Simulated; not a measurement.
**LiGe: reading a single point**

```
CELL_PARAMETERS angstrom
0.00000 0.00000 5.74888
4.85236 -4.85236 2.87444
4.85236 4.85236 -2.87444
ATOMIC_POSITIONS crystal
Ge 0.55560 0.15920 0.05560
Ge 0.21480 0.44440 0.15920
Ge 0.15920 0.34080 0.44440
Ge 0.00000 0.05560 0.34080
Ge 0.44440 0.84080 0.94440
Ge 0.78520 0.55560 0.84080
Ge 0.84080 0.65920 0.55560
Ge 0.00000 0.94440 0.65920
Li 0.95700 0.19500 0.95700
Li 0.65200 0.54300 0.19500
Li 0.69500 0.30500 0.54300
Li 0.50000 0.95700 0.30500
Li 0.04300 0.80500 0.04300
Li 0.34800 0.45700 0.80500
Li 0.30500 0.69500 0.45700
Li 0.50000 0.04300 0.69500
```

The numbers come from plane-wave PAW DFT: r2SCAN, no spin polarisation, 500 eV, 5×5×5 Γ-centred k points, gaussian occupations (width 0.0158 eV). Nothing was relaxed.

Question: Describe some of the short contacts.

Answer: Ge–Ge at 2.53 Å: least valence density 0.42 e/Å³ and ELF 0.68 there. Ge–Li at 2.63 Å: least valence density 0.11 e/Å³ and ELF 0.04 there. Li–Li at 2.88 Å: least valence density 0.04 e/Å³ and ELF 0.07 there. These are pseudo-fields; inside the PAW spheres they differ from the all-electron ones.

Question: What is the formation energy?

Answer: -0.30 eV an atom against the elements' usual phases (free molecules for gases, crystals otherwise, with no correction for O₂ or N₂), so it is bound against them; other compounds may still compete. Relaxing would lower it.

Question: How is the charge shared?

Answer: Bader charges in e: Li +0.87, Ge -0.87. In the mean Li gives up most and Ge takes most.

Question: Is the cell too large or too small?

Answer: The pressure is 0.5 GPa (compression positive), so with the atoms held at these fractions the cell would first expand.

Question: Is there a gap?

Answer: It is a metal, with about 0.55 states/eV a cell as the mean within 0.25 eV of the Fermi level, mostly Ge p (76 %).

Origin: a database entry at a rescaled volume.

Cost: the run behind this (16 atoms in its input) took 5.4 min of wall time on one thread (processor not recorded). The program was a development build.
